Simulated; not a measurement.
## LaZn: computed DOS

```cif
data_structure
_symmetry_space_group_name_H-M 'Pm-3m'
_symmetry_Int_Tables_number 221
_cell_length_a 3.7500
_cell_length_b 3.7500
_cell_length_c 3.7500
_cell_angle_alpha 90.000
_cell_angle_beta 90.000
_cell_angle_gamma 90.000
_cell_volume 52.73
loop_
_atom_site_label
_atom_site_type_symbol
_atom_site_symmetry_multiplicity
_atom_site_Wyckoff_symbol
_atom_site_fract_x
_atom_site_fract_y
_atom_site_fract_z
_atom_site_occupancy
La1 La 1 b 0.50000 0.50000 0.50000 1
Zn1 Zn 1 a 0.00000 0.00000 0.00000 1
```

The runs use the primitive cell with vectors (3.750, 0.000, 0.000), (0.000, 3.750, 0.000), (0.000, 0.000, 3.750) Å, to which the k mesh refers.

The cell is COD entry 9008827, as deposited and not checked against the literature; nothing was relaxed.

No spin–orbit coupling, which matters for the heavy atoms here.

The calculation used DFT, PBE, all-electron LAPW, scalar-relativistic.

Settings: a Γ-centred 9×9×9 k mesh, Fermi–Dirac smearing of 0.05 eV, basis error target 1 meV/atom, no spin polarisation.

Question: Which of the resolved shells contributes most within 0.3 eV of the Fermi level?

Answer: La 5d, with 75 % of all states there; La 4f follows with 8 %.

Question: Where is the centre of the filled Zn 3d states between -14 eV and the top of the filled states?

Answer: -6.87 eV from the Fermi level.

Question: Tabulate the density of states.

Answer: States per eV and cell, averaged over 0.4 eV, from -7.0 to 1.2 eV, with energies (bin centres) from the Fermi level; empty bins are left out. The partial columns, the largest 4 alone, are projections on Löwdin-orthogonalised atomic shells (those that the program's projection atoms carry: the occupied ones and, for some elements, an empty d or f shell; other empty shells have no column), summed over atoms of an element. Weights on diffuse s and p shells depend on that basis and aren't pure angular character.
```json
{"E (eV)": "-6.9", "total": "25.00", "Zn 3d": "24.73", "La 5d": "0.18", "Zn 4s": "0.01", "La 4f": "0.02"}
{"E (eV)": "-5.7", "total": "0.10", "Zn 3d": "0.00", "La 5d": "0.00", "Zn 4s": "0.04", "La 4f": "0.00"}
{"E (eV)": "-5.3", "total": "0.20", "Zn 3d": "0.00", "La 5d": "0.00", "Zn 4s": "0.08", "La 4f": "0.00"}
{"E (eV)": "-4.9", "total": "0.31", "Zn 3d": "0.00", "La 5d": "0.02", "Zn 4s": "0.14", "La 4f": "0.00"}
{"E (eV)": "-4.5", "total": "0.50", "Zn 3d": "0.00", "La 5d": "0.05", "Zn 4s": "0.24", "La 4f": "0.00"}
{"E (eV)": "-4.1", "total": "1.71", "Zn 3d": "0.03", "La 5d": "0.56", "Zn 4s": "0.84", "La 4f": "0.01"}
{"E (eV)": "-3.7", "total": "1.87", "Zn 3d": "0.02", "La 5d": "0.68", "Zn 4s": "0.97", "La 4f": "0.02"}
{"E (eV)": "-3.3", "total": "0.24", "Zn 3d": "0.00", "La 5d": "0.13", "Zn 4s": "0.10", "La 4f": "0.01"}
{"E (eV)": "-2.9", "total": "0.06", "Zn 3d": "0.00", "La 5d": "0.04", "Zn 4s": "0.02", "La 4f": "0.00"}
{"E (eV)": "-2.5", "total": "0.01", "Zn 3d": "0.00", "La 5d": "0.01", "Zn 4s": "0.00", "La 4f": "0.00"}
{"E (eV)": "-2.1", "total": "0.18", "Zn 3d": "0.00", "La 5d": "0.10", "Zn 4s": "0.02", "La 4f": "0.00"}
{"E (eV)": "-1.7", "total": "0.66", "Zn 3d": "0.00", "La 5d": "0.44", "Zn 4s": "0.02", "La 4f": "0.01"}
{"E (eV)": "-1.3", "total": "1.32", "Zn 3d": "0.01", "La 5d": "0.85", "Zn 4s": "0.03", "La 4f": "0.04"}
{"E (eV)": "-0.9", "total": "2.37", "Zn 3d": "0.02", "La 5d": "1.47", "Zn 4s": "0.05", "La 4f": "0.11"}
{"E (eV)": "-0.5", "total": "1.59", "Zn 3d": "0.02", "La 5d": "1.09", "Zn 4s": "0.05", "La 4f": "0.10"}
{"E (eV)": "-0.1", "total": "1.99", "Zn 3d": "0.02", "La 5d": "1.53", "Zn 4s": "0.04", "La 4f": "0.14"}
{"E (eV)": "0.3", "total": "2.05", "Zn 3d": "0.01", "La 5d": "1.33", "Zn 4s": "0.07", "La 4f": "0.26"}
{"E (eV)": "0.7", "total": "0.87", "Zn 3d": "0.00", "La 5d": "0.51", "Zn 4s": "0.04", "La 4f": "0.21"}
{"E (eV)": "1.1", "total": "3.97", "Zn 3d": "0.01", "La 5d": "2.08", "Zn 4s": "0.09", "La 4f": "1.28"}
```

The run behind this (2 atoms in its input) took 27 s on one thread of Intel Xeon Platinum 8259CL (Skylake/Cascade Lake), with a peak memory of 0.35 GiB. Command: `dft run input.yaml --threads 1 --pin off --max-ram 2048MiB --backend cpu --events-out ev --progress --plain --runs-dir out`. The host was shared with other jobs. The program was a development build.
